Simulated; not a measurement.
**How much do the gradients of CaPd3O4 depend on the method?**

Cell: a Materials Project structure (computed, not necessarily an observed phase), atoms as given.

Space group Pm-3n (No. 223); a = 5.7679 Å.

```csv
site,Wyckoff,site symmetry,x,y,z
Ca,2a,m-3.,0.5000,0.5000,0.5000
Pd,6c,-4m.2,0.0000,0.5000,0.2500
O,8e,.32,0.2500,0.2500,0.2500
```

One atom of each set is listed.

First run. The numbers come from a DFT calculation (PBE, plane waves and PAW, scalar-relativistic, 420 eV cutoff, Γ-centred 6×6×6 k-points, Fermi–Dirac smearing 0.05 eV).

```csv
site,V_zz (10²¹ V/m²),η
Pd,-7.61,0.00
O,-12.45,0.00
```

Second run. The same atoms and settings, except that the functional is r2SCAN and the cutoff is 500 eV.

Q: Given the first result, estimate the second.

A: 

| site | V_zz | η | change of V_zz |
| --- | --- | --- | --- |
| Pd | -8.81 | 0.00 | -1.20 |
| O | -12.58 | 0.00 | -0.13 |

The largest change of V_zz is on Pd, from -7.61 to -8.81. In per cent, |V_zz| changes by +16 on Pd, +1 on O (all sites that start above 2). Sites without a gradient aren't listed.

With no gap above 0.1 eV, as in a metal, the gradients can converge slowly in k. Without spin–orbit coupling (the program notes it for Pd) the gradients can shift by some per cent, and by up to a factor of two, as the program warns. With these PAW files V_zz is typically within 2 to 3 % of all-electron values, but misses above 10 % occur on Pd. Semilocal functionals make gaps too small and can close them, so the real compound need not be a metal.

Time and hardware: of two timed runs behind this (inputs of 16 atoms), the shorter needed 29 s of wall time and the longer 58 s, on one thread of Intel Xeon Platinum 8259CL (Skylake/Cascade Lake). Launch command: `dft run input.yaml --threads 1 --pin off --max-ram 2560MiB --backend cpu --events-out ev --progress --plain --runs-dir out`. The hosts were shared with other jobs. The program was a development build.
